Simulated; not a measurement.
Crystal: YSi.

```
Y Si
1.0
     2.14330   -5.28377    0.00000
     2.14330    5.28377    0.00000
     0.00000    0.00000    3.83365
Y Si
2 2
Direct
  0.85937 0.14063 0.25000
  0.14063 0.85937 0.75000
  0.57552 0.42448 0.25000
  0.42448 0.57552 0.75000
```

The cell is a database's computed one.

Program: an electronic-structure code. Alike in all runs: potentials or basis built-in PAW; no spin polarisation; cell as given; smearing fermi-dirac 0.05 eV. Hardware: 2 threads of Arm Neoverse V1, with other jobs on the host.

Order these runs on this cell by their wall time, lowest first.
A. task single point; level PBE; k mesh 5 × 5 × 5; cutoff (eV) 420
B. task density of states; level r2SCAN; k mesh 7 × 7 × 7; cutoff (eV) 500
C. task band structure; level PBEsol; k mesh 7 × 7 × 7; cutoff (eV) 420; points for each segment of the path 14

A (1.5 s), C (8.2 s), B (20 s).
